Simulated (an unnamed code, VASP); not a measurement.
# Al32O47 (V_O) in two plane-wave programs

Aim: how closely do two programs agree when they are given the same cell, functional and k mesh? Of the first pair: The cell is taken from a series of runs on this material, whose earlier steps may have relaxed, scaled, displaced or heated it; both programs get it as it stands.

Main program and level: unnamed code; plane waves, with VASP 6.6.1 beside it; PBEsol.

**1. The starting structure**

The cell holds 79 atoms: 32 Al and 47 O. Cell: a = 10.278 Å, b = 10.278 Å, c = 10.278 Å, α = 55.3°, β = 55.3°, γ = 55.3°. It derives from Al2O3 (Al2O3 (R-3c)). Nearest the centre at fractional (0.625, 0.278, 0.472): Al17 at 1.76 Å, Al2 at 1.77 Å, Al24 at 1.99 Å, Al23 at 2.00 Å, O79 at 2.51 Å, O40 at 2.51 Å, O65 at 2.61 Å, O42 at 2.63 Å.

Structure file:

```
Al O
1.0
     4.77331    2.75587    8.67524
    -4.77331    2.75587    8.67524
     0.00000   -5.51174    8.67524
Al O
32 47
Cartesian
  -0.0044 -0.0017 8.4412
  0.0833 0.0024 11.1346
  -0.0021 -0.0012 1.9198
  -0.0223 -0.0100 4.5775
  -0.0044 -2.7586 12.7661
  -0.0019 -2.7626 15.4220
  0.0020 -2.7584 6.2585
  -0.0006 -2.7599 8.9118
  -2.3894 1.3782 12.7644
  -2.3890 1.3773 15.4213
  -2.3854 1.3695 6.2546
  -2.3818 1.3716 8.9157
  -2.3844 -1.3829 17.0990
  -2.3869 -1.3844 19.7553
  -2.3687 -1.3646 10.5928
  -2.3864 -1.3778 13.2505
  2.3411 1.3059 12.7109
  2.3886 1.3799 15.4044
  2.3815 1.3716 6.2580
  2.3893 1.3775 8.9127
  2.3866 -1.3773 17.0995
  2.3860 -1.3765 19.7564
  2.3948 -1.3917 10.5855
  2.3927 -1.3929 13.2601
  0.0049 2.7532 17.0988
  0.0027 2.7572 19.7547
  -0.0001 2.7542 10.5945
  -0.0003 2.7541 13.2511
  0.0039 -0.0040 21.4407
  0.0014 -0.0055 24.0971
  -0.0028 -0.0035 14.9328
  0.0062 0.0002 17.5875
  0.9224 -1.3806 5.4158
  1.6539 0.1118 7.5881
  -1.6681 -0.1241 5.4146
  0.7261 1.4887 5.4132
  -0.7288 -1.4956 7.5852
  -0.9256 1.3748 7.5863
  0.9281 -4.1333 9.7570
  1.6565 -2.6264 11.9245
  -1.6540 -2.8681 9.7545
  0.7432 -1.2672 9.7544
  -0.7330 -4.2487 11.9226
  -0.9165 -1.3763 11.9270
  -1.4469 0.0036 9.7557
  -0.7293 1.4962 11.9258
  -4.0438 1.2633 9.7524
  -1.6560 2.8679 9.7536
  -3.1158 -0.1127 11.9230
  -3.3201 2.7553 11.9231
  -1.4606 -2.7571 14.0932
  -0.7278 -1.2673 16.2583
  -4.0463 -1.4935 14.0886
  -1.6596 0.1117 14.0936
  -3.1161 -2.8725 16.2604
  -3.3118 -0.0042 16.2610
  3.3080 -0.0014 9.7623
  4.0350 1.4825 11.9186
  0.7393 1.2684 9.7552
  3.1179 2.8700 9.7520
  1.4537 2.7566 11.9197
  3.3144 -2.7642 14.0922
  4.0444 -1.2689 16.2598
  0.7321 -1.4886 14.0833
  3.1106 0.0997 14.0912
  1.6575 -2.8696 16.2566
  1.4611 0.0005 16.2575
  0.9167 1.3709 14.0904
  1.6570 2.8659 16.2592
  -1.6587 2.6404 14.0935
  0.7292 4.2450 14.0920
  -0.7321 1.2625 16.2642
  -0.9270 4.1294 16.2625
  0.9275 -1.3782 18.4273
  1.6587 0.1181 20.5977
  -1.6518 -0.1197 18.4286
  0.7326 1.4924 18.4324
  -0.7334 -1.4876 20.5980
  -0.9422 1.3850 20.5963
```

**2. The unnamed code: single point, PBEsol, pair 1**

The unnamed code runs on its PAW soft_1 files.

A single point takes one fixed geometry, so differences don't come from the geometry; what else differs is listed under the comparison.

Contents of input.yaml:

```yaml
crystal:
  checkpoint: "../q0.relax.run"
  host: checkpoint
basis:
  ecutwfc: 420
  xc_grid: 2
hamiltonian:
  xc: pbesol
  pseudopotentials: { kind: paw, paw: { folder: soft_1 }, xc_functional: pbe }
kpoints:
  mp_grid: { grid: [1, 1, 1], shift: [0.25, 0.25, 0.25] }
scf:
  occupations: { method: fixed }
  max_iter: 100
output:
  forces: true
  charged_corrections:
    epsilon: [3.29, 3.29, 3.26]
    static_epsilon: [9.66, 9.66, 11.75]
    defect_position: [0.625, 0.277916, 0.472084]
  eigenvalues: true
  eigenstates: { localisation: true }
checkpoint:
  read: "../q0.relax.run"
  write: "../q0.a0.run"
  compress: false
  write_wavefunctions: false
  write_every: 100000
```

Run with:

```bash
$ dft run input.yaml --threads 32 --pin off --max-ram 84787MiB --backend cuda --events-out ev --progress --plain --runs-dir out --max-vram 78GiB
```

Numbers of over 12 decimals in the logs are rounded to 6 here.

The program printed:

```text
Warning: the atoms were moved onto the symmetric positions of the space group found under crystal.symmetry.tolerance 1.0e-5 (fractional; no operation is sought that the atoms, as they stand in a round, miss by more than twice it, and no atom is moved by as much as it), and the run uses the moved positions. Before a round's move an operation carried an atom to 8.98e-5 Å from where it should land, the largest such dist
Warning: checkpoint.read: the run can stay near the saved state's solution: 60 site(s) moved relative to the saved geometry (max |Δs| = 4.496e-6 fractional); the SCF starts from the saved state under `checkpoint.density_extrapolation: transplant`, in force with no word given; its orbitals are not used off its sites. A run without `checkpoint.read` takes nothing of the state. A lower free energy from it at the same po
crystal.checkpoint: the structure is that of <dir>, a `relax` run, at its step 5: its result, under pbesol at a charge of 0 e; 79 atoms read, 0 with a starting moment; crystal.structure_sha256 for this input is
Engine: dft, aarch64-unknown-linux-gnu
Pseudopotentials: kind: paw
Pseudopotential: Al, paw, valence charge 3, recommended cutoff 420 eV (normal), soft_1/Al.paw
Pseudopotential: O, paw, valence charge 6, recommended cutoff 420 eV (normal), soft_1/O.paw
Functional definition: PBEsol
  exchange = pbesol_x
  correlation = pbesol_c
device memory: the entry about to start is reckoned to put 3.8 GiB on a device that reports 161.8 GiB free (of which the cap on the GPU budget leaves the run 78.0 GiB)
GPU FFT provider: cuFFT
GPU libraries: cuBLAS 13.8.1, cuFFT 12.4.0, cuSOLVER 12.3.2
GPU matrix products: emulated (plane waves: as basis.precision tells), large ones in fixed point in workspaces of 1.00 GiB
Crystal: 79 atoms, lattice volume = 684.717 Å³
Basis set: ecut = 420 eV, 13355 PW (Γ), exchange–correlation on 144×144×144 points (8 copies of the dense FFT grid, shifted against one another)
Bands: 268, of which v1, the nominal top of the filled ones, is band 189 counted from 1 (188 counted from 0)
Symmetry: 2 space group operations
Space group: C2 (ITA 5), of the structure as read, at distance tolerance 8.8e-5 Å
k-points: 1
Non-local potential: Al, projectors of the file, l = 0: 2, l = 1: 2, l = 2: 1
Non-local potential: O, projectors of the file, l = 0: 2, l = 1: 2, l = 2: 1
PAW form: soft (Blöchl's): semilocal exchange-correlation on the pseudo side does not see the compensation charge
PAW frozen core: Al, regenerated for the run's functional, and the local potential with it (the file was generated under x = pbe(κ = 0.804, μ = 0.219515), c = pbe(β = 0.066725))
PAW frozen core: O, regenerated for the run's functional, and the local potential with it (the file was generated under x = pbe(κ = 0.804, μ = 0.219515), c = pbe(β = 0.066725))
PAW one-centre angular grid: Al, 110 points (default); XC on 64 Gauss nodes
PAW one-centre angular grid: O, 110 points (default); XC on 64 Gauss nodes
Initial density: read from a saved state, or passed on in memory by an earlier SCF of this step, an earlier step, the calling program or the single point that the run made first, carried with its atoms to this geometry
Initial wavefunctions: pseudopotential atomic-orbital guess
GPU buffer pool allocated for 373248 grid points (all kernels)
GPU transforms: local potential and band sums: pruned to the plane-wave sphere, on 72×72×72
Functional: x = pbesol(κ = 0.804, μ = 0.123457), c = pbesol(β = 0.046)
iter 1 solved again at ethr=4.83e-8 eV; its pass at ethr=3.10e-3 eV (dr2=1.83e-4 eV) is discarded
SCF iter   1: F=—  HF=-43265.748828 eV  |Δ(HF+E_count)|=         —  Δρ=1.32e-6  dr2=9.68e-9  Hψ=1626
eigensolver tolerance schedule: the retry pair's looser diagonalisation over-reported the residual by 18854.29 of it (diagonalisation noise at 0.42 of the residual, at the tolerance the schedule requests for it); recorded, not acted on — ethr = c·dr2/N_el stays at c = 1.0e-1
preconditioner: auto → Resta (q_TF=auto, 2.471 Å⁻¹)  ε∞=3.6  [insulator: Δε(μ)=4.137 eV  Ē_g=17.270 eV  n_scr=174 (ndim 8)  ℏωp=27.6 eV  f_vac=0.000  ε∞_Penn≈3.6]
SCF iter   2: F=—  HF=-43265.750458 eV  |Δ(HF+E_count)|=   1.63e-3  Δρ=5.13e-7  dr2=1.90e-9  Hψ=1955
SCF iter   3: F=-43265.750458 eV  HF=-43265.750458 eV  |Δ(HF+E_count)|=  3.64e-11  Δρ=2.82e-7  dr2=6.29e-10  Hψ=466
SCF 1 converged in 3 iterations: F = -43265.750458 eV  dr2 = 6.29e-10
  greatest PAW one-centre occupation: 0.857 electrons in one spin orbital (limit 2), on the O atom at site 78 (counted from 0), in its partial waves of l = 0
SCF converged after 3 iterations
Free energy (F): -43265.750458 eV
Harris-Foulkes:  -43265.750458 eV  (|F-HF|=2.91e-11)
Internal energy: -43265.750458 eV  (E = F + TS)
E sigma→0 (E₀):  -43265.750458 eV
Fermi energy:    9.723219 eV
--- Per-component energies (eV) ---
  E_band       = 415.907796
  E_kinetic    = 8913.327919
  E_local      = -15737.469234  (includes V_loc(G=0)·N_el)
  E_nonlocal   = 2773.506540
  E_hartree    = 5982.972516
  E_xc         = -4605.687140
  E_vxc        = -5319.020017  (∫ρ·V_xc dr)
  E_paw        = -22020.227237  (= ΣΔE_a)
  E_vpaw       = -2180.419738  (= ΣTr[D̂ρ^β])
  E_aug_tail   = 0.037255  (compensation charges beyond the density's cutoff)
  E_ewald      = -18574.482058
  E_core_change = 2.270982  (= ΣΔE_core)
  E_smearing   = -0.000000  (= −TS)
  E_closure    = 0.000000  (closes the sum)
  Σ components = -43265.750458   (vs F -43265.750458, Δ=0.00e0)
--- Forces (eV/Å), atoms counted from 1 ---
  atom   1  Al    -0.00137788     0.00083878    -0.00317253
  atom   2  Al    -0.01467807    -0.00058602    -0.00942599
  atom   3  Al     0.00125374     0.00128089    -0.00277055
  atom   4  Al     0.00149085     0.00097923     0.00179001
  atom   5  O     -0.00064884    -0.00010486    -0.00055610
  atom   6  O     -0.00033578     0.00016737     0.00048140
  [... 73 more lines of this table ...]
  max |Σ_I F_I| component: 8.87e-7 eV/Å
--- Band table (eV) ---
  k-point 0: bands = ["-11.6261", "-11.1117", "-10.6793", "-10.6720", "-10.6435", "-10.6161", "-10.5843", "-10.5339", "-10.3953", "-10.3795", "-10.3154", "-10.2238", "-9.8499", "-9.8422", "-9.8266", "
```

Elapsed: 1.6 s, on 1 × NVIDIA GB200 (shared by up to 2 runs) with 32 threads of Arm Neoverse V2, shared host; peak memory 1.2 GiB.

**3. VASP: single point, PBEsol, pair 1**

The same cell, functional and mesh now go to VASP, with its own data sets.

Lines of VASP's logs that name or quote its potential files are left out.

Contents of INCAR:

```
SYSTEM = Al32O47
PREC = Accurate
ENCUT = 520
EDIFF = 1E-06
NELM = 120
ISMEAR = 0
SIGMA = 0.01
LREAL = Auto
ALGO = Normal
GGA = PS
NBANDS = 248
LORBIT = 11
LWAVE = .FALSE.
LCHARG = .FALSE.
ISIF = 2
ISYM = 2
LASPH = .TRUE.
GGA_COMPAT = .FALSE.
EFERMI = MIDGAP
NCORE = 2
```

Contents of POSCAR:

```
Al32O47
1.0
    4.7733054486      2.7558691857      8.6752445018
   -4.7733054486      2.7558691857      8.6752445018
    0.0000000000     -5.5117383714      8.6752445018
Al O
32 47
Direct
    0.3237700000      0.3247000000      0.3245500000
    0.4367050000      0.4192500000      0.4275400000
    0.0734800000      0.0739100000      0.0739100000
    0.1729400000      0.1776200000      0.1770900000
    0.3232300000      0.3241450000      0.8241800000
    0.4252950000      0.4257000000      0.9267100000
    0.0738600000      0.0734450000      0.5741200000
    0.1754500000      0.1755700000      0.6762450000
    0.3235150000      0.8240900000      0.3237550000
    0.4255900000      0.9260750000      0.4259550000
    0.0732800000      0.5730200000      0.0746750000
    0.1760300000      0.6750150000      0.1766700000
    0.3236050000      0.8231300000      0.8242700000
    0.4253150000      0.9253750000      0.9265150000
    0.0763700000      0.5726000000      0.5720700000
    0.1758300000      0.6757800000      0.6757800000
    0.8126050000      0.3221500000      0.3304400000
    0.9255400000      0.4251400000      0.4249900000
    0.5728700000      0.0739450000      0.0745500000
    0.6760450000      0.1754900000      0.1758400000
    0.8237200000      0.3237350000      0.8236150000
    0.9257950000      0.4259350000      0.9256000000
    0.5734200000      0.0717100000      0.5750650000
    0.6758900000      0.1746250000      0.6779800000
    0.8240150000      0.8229800000      0.3239900000
    0.9260800000      0.9255100000      0.4255450000
    0.5736300000      0.5736600000      0.0739400000
    0.6756800000      0.6757500000      0.1760300000
    0.8239950000      0.8231750000      0.8243150000
    0.9257050000      0.9254200000      0.9265600000
    0.5732650000      0.5738500000      0.5742000000
    0.6764400000      0.6751400000      0.6757450000
    0.2212200000      0.0279800000      0.3750850000
    0.4715600000      0.1250800000      0.2780400000
    0.0258100000      0.3752700000      0.2230600000
    0.3740800000      0.2219700000      0.0279300000
    0.1246550000      0.2773400000      0.4723500000
    0.2776800000      0.4716000000      0.1252000000
    0.2221500000      0.0277100000      0.8748300000
    0.4728650000      0.1258300000      0.7758500000
    0.0280900000      0.3746050000      0.7217100000
    0.3760100000      0.2203150000      0.5280650000
    0.1243800000      0.2779400000      0.9720000000
    0.2790400000      0.4710500000      0.6247400000
    0.2235000000      0.5266300000      0.3744200000
    0.4723300000      0.6251100000      0.2772550000
    0.0275400000      0.8747000000      0.2219250000
    0.3747400000      0.7216750000      0.0278850000
    0.1249300000      0.7776900000      0.4717500000
    0.2769800000      0.9725450000      0.1248600000
    0.2217700000      0.5277650000      0.8749900000
    0.4718200000      0.6243000000      0.7779850000
    0.0271600000      0.8748600000      0.7219800000
    0.3744350000      0.7221250000      0.5280150000
    0.1246550000      0.7774700000      0.9722200000
    0.2776400000      0.9714550000      0.6253150000
    0.7215200000      0.0285050000      0.3752750000
    0.9702700000      0.1249500000      0.2786400000
    0.5289800000      0.3741000000      0.2214050000
    0.8748750000      0.2216750000      0.0275650000
    0.7769800000      0.4724350000      0.1245800000
    0.7214800000      0.0271200000      0.8758150000
    0.9716700000      0.1243750000      0.7782350000
    0.5277900000      0.3744150000      0.7211850000
    0.8733000000      0.2216250000      0.5293750000
    0.6247150000      0.2774700000      0.9717200000
    0.7777500000      0.4716500000      0.6246100000
    0.7203300000      0.5282850000      0.3755900000
    0.9716300000      0.6244900000      0.2780900000
    0.5274600000      0.8749500000      0.2221500000
    0.8745700000      0.7218050000      0.0280150000
    0.6245950000      0.7779700000      0.4722200000
    0.7774900000      0.9717050000      0.1253900000
    0.7218500000      0.5275400000      0.8747400000
    0.9723300000      0.6248300000      0.7771450000
    0.5278300000      0.8738750000      0.7225700000
    0.8752300000      0.7217600000      0.5277200000
    0.6246550000      0.7783050000      0.9713850000
    0.7764450000      0.9738400000      0.6238600000
```

Contents of KPOINTS:

```
Points of the shifted mesh
1
Reciprocal
 0.2500000000  0.2500000000  0.2500000000 1
```

The projector-augmented-wave data sets are Al and O (PBE family, release 64).

Run with:

```bash
$ mpirun -np 8 vasp_std
```

The program printed:

```text
[banner, memory and clock lines left out]
running    8 mpi-ranks, on    1 nodes
[...]
|                                                                             |
|               ----> ADVICE to this user running VASP <----                  |
|                                                                             |
|     You enforced a specific xc type in the INCAR file but a different       |
|     [... a line on the potential file left out ...]
|     I HOPE YOU KNOW WHAT YOU ARE DOING!                                     |
|                                                                             |

 LDA part: xc-table for (Slater+PW92), standard interpolation
 POSCAR, INCAR and KPOINTS ok, starting setup
[...]
entering main loop
       N       E                     dE             d eps       ncg     rms          rms(c)
DAV:   1     0.195644576370E+04    0.19564E+04   -0.19956E+05   504   0.145E+03
DAV:   2    -0.532216209433E+03   -0.24887E+04   -0.24269E+04   584   0.316E+02
DAV:   3    -0.672609099783E+03   -0.14039E+03   -0.13972E+03   608   0.779E+01
DAV:   4    -0.674151560376E+03   -0.15425E+01   -0.15389E+01   584   0.890E+00
[...]
DAV:  13    -0.616996936524E+03    0.13318E-05   -0.12595E-04   592   0.321E-02    0.146E-02
DAV:  14    -0.616996935651E+03    0.87310E-06   -0.16769E-05   640   0.127E-02    0.603E-03
DAV:  15    -0.616996935712E+03   -0.61700E-07   -0.25785E-06   392   0.397E-03
   1 F= -.61699694E+03 E0= -.61699694E+03  d E =0.000000E+00
```

Parts of OUTCAR (step 3):

```text
  FREE ENERGIE OF THE ION-ELECTRON SYSTEM (eV)
  ---------------------------------------------------
  free  energy   TOTEN  =      -616.9969357124 eV

  energy  without entropy=     -616.9969357124  energy(sigma->0) =     -616.99693571
```

The run ends at a pressure of -0.24 GPa, with forces up to 0.015 eV/Å.

**4. Differences**

Known differences besides the potentials themselves: fixed occupations in the unnamed code, narrow Gaussian smearing in VASP; the cutoff is 420 eV in the unnamed code and 520 eV in VASP (PREC = Accurate, projectors in real space); the unnamed code makes its cores anew for this functional, VASP keeps those of its PBE data sets. Total energies have different zeros and are not compared.

The two programs side by side:

```csv
quantity,unnamed code,VASP,difference
gap on the k mesh (eV),4.137,4.154,-0.017
```

The largest component of a force difference here is 9 meV/Å. A gap on the mesh is an upper bound, since the band edges may lie between its points.

**5. The unnamed code: relaxation, PBEsol**

The two programs are compared at the cell with which this relaxation starts, whose forces are those of its first step.

The structure compared here is the start of the unnamed-code relaxation; VASP solves that cell, so the two are compared at the walk's first step.

Contents of input.yaml:

```yaml
crystal:
  lattice:
    - [2.38665272, 1.37793459, 4.33762225]
    - [-2.38665272, 1.37793459, 4.33762225]
    - [0.0, -2.75586919, 4.33762225]
  atoms:
    - { symbol: Al, position: [0.647953, 0.647953, 0.647953] }
    - { symbol: Al, position: [0.852047, 0.852047, 0.852047] }
    - { symbol: Al, position: [0.147953, 0.147953, 0.147953] }
    - { symbol: Al, position: [0.352047, 0.352047, 0.352047] }
    - { symbol: O, position: [0.444168, 0.055832, 0.75] }
    - { symbol: O, position: [0.944168, 0.25, 0.555832] }
    - { symbol: O, position: [0.055832, 0.75, 0.444168] }
    - { symbol: O, position: [0.75, 0.444168, 0.055832] }
    - { symbol: O, position: [0.25, 0.555832, 0.944168] }
    - { symbol: O, position: [0.555832, 0.944168, 0.25] }
  supercell: [2, 2, 2]
  defects: [{ vacancy: 48 }]
basis:
  ecutwfc: 420
  xc_grid: 2
hamiltonian:
  xc: pbesol
  pseudopotentials: { kind: paw, paw: { folder: soft_1 }, xc_functional: pbe }
kpoints:
  mp_grid: { grid: [1, 1, 1], shift: [0.25, 0.25, 0.25] }
scf:
  occupations: { method: fixed }
  max_iter: 100
output:
  forces: true
  charged_corrections:
    epsilon: [3.29, 3.29, 3.26]
    static_epsilon: [9.66, 9.66, 11.75]
    defect_position: [0.625, 0.277916, 0.472084]
relax:
  f_tol: 0.015
  max_steps: 60
  random_displacement: { amplitude: 0.04, seed: 3179 }
checkpoint:
  write: "../q0.relax.run"
  compress: false
  write_wavefunctions: true
  write_every: 100000
```

Run with:

```bash
$ dft run input.yaml --threads 32 --pin off --max-ram 84787MiB --backend cuda --events-out ev --progress --plain --runs-dir out --max-vram 78GiB
```

The program printed:

```text
[...]
Crystal: 79 atoms, lattice volume = 684.717 Å³
Basis set: ecut = 420 eV, 13355 PW (Γ), exchange–correlation on 144×144×144 points (8 copies of the dense FFT grid, shifted against one another)
Bands: 268, of which v1, the nominal top of the filled ones, is band 189 counted from 1 (188 counted from 0)
Symmetry: 1 space group operations
k-points: 1
[...]
F+E_penalty+E_count = -43265.75045757 eV   max|allowed force component| = 1.463e-2 eV/Å
  atoms:
    - { symbol: Al, position: [0.323769, 0.324696, 0.324545] }
    - { symbol: Al, position: [0.436701, 0.419250, 0.427541] }
    - { symbol: Al, position: [0.073483, 0.073907, 0.073906] }
    - { symbol: Al, position: [0.172936, 0.177619, 0.177090] }
    - { symbol: O, position: [0.221218, 0.027976, 0.375084] }
    - { symbol: O, position: [0.471562, 0.125080, 0.278039] }
  [... 73 more lines of this table ...]
[key lines of the parts left out:]
SCF converged after 5 iterations
Free energy (F): -43265.750458 eV
Fermi energy:    9.723222 eV
```

Run time: 4.8 s. Hardware: 1 × NVIDIA GB200 (shared by up to 2 runs) with 32 threads of Arm Neoverse V2, shared host; peak memory 1.2 GiB.

(Part 1 of 2 ends here.)

[Lines on the potential files, build, host, timing and source positions are cut from VASP's logs without a mark.]

[Logs are printed without paths, hosts, clocks, repeated set-up lines and the standing remarks that a program may print on its own settings, such as how far it seeks lower states.]

[Hosts, paths, dates, database ids (printed as entryN), source tags and the programs' standing remarks are cut or masked in the printed files.]

[VASP runs that did not converge can be left out without a line of their own.]
